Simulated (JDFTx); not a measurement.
**AgI under changes of volume**

One of the cells (29.346 Å³/atom); the others are scaled copies at fixed shape and fractional positions:

```xyz
2
Lattice="0.0000 3.0845 3.0845 3.0845 0.0000 3.0845 3.0845 3.0845 0.0000" Properties=species:S:1:pos:R:3 pbc="T T T"
I     3.0845    3.0845    3.0845
Ag    0.0000    0.0000    0.0000
```

Measurements of this composition are mostly on another form, of space group No. 229.

- Program: JDFTx 1.7.0 (patched build)
- Functional: PBEsol
- Potentials or basis: PseudoDojo-SR-PBEsol-0.4.1-standard with smoothed tails
- Cutoff: 1116 eV
- Density cutoff: 8925 eV
- k mesh: 8 × 8 × 8
- Occupations: fermi-dirac, width 0.05 eV
- Spin: no spin polarisation

```tsv
volume (Å³/atom)	energy over the lowest point (meV/atom)	pressure (GPa)	gap on the mesh (eV)
27.586	0.00	-1.1	0.46
28.173	5.45	-1.9	0.52
28.759	13.66	-2.6	0.58
29.346	24.27	-3.3	0.63
29.933	36.93	-3.8	0.68
30.520	?	?	?
31.107	67.35	-4.6	0.78
```

Question: What does the run at 30.520 Å³/atom give?

Answer: Energy over the lowest point 51.35 meV/atom; pressure -4.2 GPa; gap on the mesh 0.73 eV.

Worked out: A Birch-Murnaghan fit of order 3 (a polynomial in V^(-2/3)) to the other rows has its minimum at 26.92 Å³/atom, just outside them, with B0 = V·E''(V) = 47 GPa and B' = 5.5. It gives 51.38 meV/atom at 30.520 Å³/atom, against the run's 51.35, and -dE/dV = -4.2 GPa, against -4.2. A straight line through the other rows of the gap, of slope 2.65 eV per unit of ln V, gives 0.73 eV, against the run's 0.73.

Energies are extrapolated to zero smearing.

Caveats: spin-orbit coupling is left out, which moves the levels of the heavy elements.

A mesh can miss the band edges.

Cost: 7 timed runs behind this (PBEsol equation of state; inputs of 2 atoms) took 52 to 79 s of wall time each (median 66 s), on one thread of Intel Xeon 6975P-C (Granite Rapids). Launch command: `jdftx -c 1 -i AgI.in -o AgI.out`. The hosts were shared with other jobs, which can slow a run.
